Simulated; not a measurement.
**Ga2Pt: further runs on the relaxed cell**

One table from this session's results is given with a row withheld; the runs are named, their logs left out.

Computed with an electronic-structure code (DFT PBEsol, scalar-relativistic, plane waves, PAW, unless a step's input says otherwise).

1 further run of the same task is left out (set aside as unsound or not needed).

### The starting structure

The structure is cubic, space group Fm-3m (No. 225). The conventional cell has a = 5.919 Å, b = 5.919 Å, c = 5.919 Å, α = 90.00°, β = 90.00°, γ = 90.00°. Ga (site symmetry -43m) has 4 Pt at 2.56 Å in its first shell of neighbours. Pt (site symmetry m-3m) is surrounded by 8 Ga at 2.56 Å.

As a file:

```
Ga Pt
1.0
     0.00000    2.95972    2.95972
     2.95972    0.00000    2.95972
     2.95972    2.95972    0.00000
Ga Pt
2 1
Direct
  0.25000 0.25000 0.25000
  0.75000 0.75000 0.75000
  0.00000 0.00000 0.00000
```

It is the result of an earlier relaxation at this level (volume 17.28 Å³/atom; gap on the mesh: none (metal)).

The first run:

input.yaml

```yaml
crystal:
  lattice:
    - [0.0, 2.9597201828, 2.9597201828]
    - [2.9597201828, 0.0, 2.9597201828]
    - [2.9597201828, 2.9597201828, 0.0]
  atoms:
    - { symbol: Ga, position: [0.25, 0.25, 0.25] }
    - { symbol: Ga, position: [0.75, 0.75, 0.75] }
    - { symbol: Pt, position: [0.0, 0.0, 0.0] }
basis:
  ecutwfc: 420
kpoints:
  mp_grid: { grid: [12, 12, 12] }
  band_path:
    path:
      - [[0.0, 0.0, 0.0], [0.5, 0.0, 0.5], [0.625, 0.25, 0.625]]
      - [[0.375, 0.375, 0.75], [0.0, 0.0, 0.0], [0.5, 0.5, 0.5], [0.5, 0.25, 0.75], [0.5, 0.0, 0.5]]
    npoints: 14
hamiltonian:
  xc: pbesol
scf:
  occupations: { method: gaussian, width: 0.1 }
  n_extra_bands: 7
output:
  forces: true
  stress: true
  eigenvalues: true
  populations: true
  dos: { projected: true, de: 0.02, nscf_kmesh: { grid: [18, 18, 18] } }
  bader: true
  write_density: true
  write_potential: true
  elf: true
  volumetric_format: npy
```

Launch:

```bash
$ dft run input.yaml --threads 1 --pin off --max-ram 2560MiB --backend cpu --events-out ev --progress --plain --runs-dir out
```

Steps of the session up to this table: Static run: bands, density of states and charges; Volume × 0.97; Volume × 1.03; The cell scaled to 0.94 of its volume; Volume × 1.06.

One of the session's tables, all rows but one given; the rest of the session is left out.

It belongs to the step «Fit of the equation of state». 

```
volume (Å³/atom)  energy above the lowest point (meV/atom)  pressure (GPa)
          16.248                                      29.2            9.62
          16.766                                       6.8            4.37
          17.285                                       0.0            0.00
          17.803                                         ?               ?
          18.322                                      22.7           -6.50
```

Q: Estimate the row for volume (Å³/atom) = 17.803 from the others.

Worked estimate for «energy above the lowest point (meV/atom)». A straight line through the neighbours (17.285, 0.0) and (18.322, 22.7) gives 0.0 + (22.7 − 0.0) × (17.803 − 17.285) / (18.322 − 17.285) = 11.3; a parabola fitted to 3 rows on both sides gives 5.3.

The run gave: energy above the lowest point (meV/atom): 6.0; pressure (GPa): -3.61. In «energy above the lowest point (meV/atom)» the line misses by +5.3 and the parabola by -0.7.

Wall-clock times with 3 atoms in the input, where recorded: PBEsol single point (5 runs), 4.8 to 40 s each; PBEsol cell relaxation, 21 s. They ran on one thread of Arm Neoverse V1. Each time covers all that its run computed. The hosts were shared, so the times are rough. The program was a development build.
